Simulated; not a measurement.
Crystal: LiTaO3.

```
Ta O Li
1.0
     2.57700    1.48783    4.59433
    -2.57700    1.48783    4.59433
     0.00000   -2.97566    4.59433
Ta O Li
2 6 2
Direct
  0.49910 0.49910 0.49910
  0.99910 0.99910 0.99910
  0.13630 0.77357 0.38073
  0.77357 0.38073 0.13630
  0.38073 0.13630 0.77357
  0.88073 0.27357 0.63630
  0.63630 0.88073 0.27357
  0.27357 0.63630 0.88073
  0.21920 0.21920 0.21920
  0.71920 0.71920 0.71920
```

- Program: an electronic-structure code
- Task: relaxation of cell and atoms
- Functional: PBE
- Potentials or basis: built-in PAW
- Cutoff: 420 eV (not typed: the program's choice for these potentials)
- k mesh: 5 × 5 × 5
- Occupations: fermi-dirac, width 0.05 eV
- Spin: no spin polarisation

At the start: volume 10.57 Å³/atom.

How do energy, volume and symmetry change on relaxing?

It ends after 9 steps and the volume is 10.83 Å³/atom (+2.5 %); space group R3c (No. 161, to 0.05 Å).

Step by step:
| step | energy change (eV) | largest force (eV/Å) | volume (Å³) |
| --- | --- | --- | --- |
| 1 | 0.0000 | 0.2158 | 105.69 |
| 2 | -0.0287 | 0.0448 | 108.07 |
| 3 | -0.0299 | 0.0238 | 107.96 |
| 4 | -0.0300 | 0.0152 | 108.04 |
| 5 | -0.0296 | 0.0054 | 108.18 |
| 6 | -0.0419 | 0.0053 | 108.18 |
| 7 | -0.0415 | 0.0120 | 108.31 |
| 8 | -0.0415 | 0.0024 | 108.32 |
| 9 | -0.0420 | 0.0024 | 108.32 |

Final structure:
```xyz
10
Lattice="2.5959 1.4987 4.6405 -2.5959 1.4987 4.6405 0.0000 -2.9974 4.6405" Properties=species:S:1:pos:R:3 pbc="T T T"
Ta    0.0000    0.0000    6.9554
Ta    0.0000    0.0000   13.9161
O    -1.6501    0.2228    5.9941
O     1.0180    1.3176    5.9941
O     0.6321   -1.5405    5.9941
O     1.5778   -0.1811    8.3143
O    -0.6321    1.4570    8.3143
O    -0.9457   -1.2759    8.3143
Li    0.0000    0.0000    3.0291
Li    0.0000    0.0000    9.9898
```

Caveat: the plane-wave basis is chosen anew once the cell has moved, so the energies of steps on either side of that aren't comparable; the pressure holds a Pulay correction of +0.6 GPa for the finite cutoff.

The PBE cell relaxation behind this (10 atoms in its input) needed 20 s on 4 threads of Arm Neoverse V2, with a peak memory of 0.46 GiB. Launch command: `dft run input.yaml --threads 4 --pin off --max-ram 11264MiB --backend cpu --events-out ev --progress --plain --runs-dir out`. The host was shared with other jobs. The program was a development build.
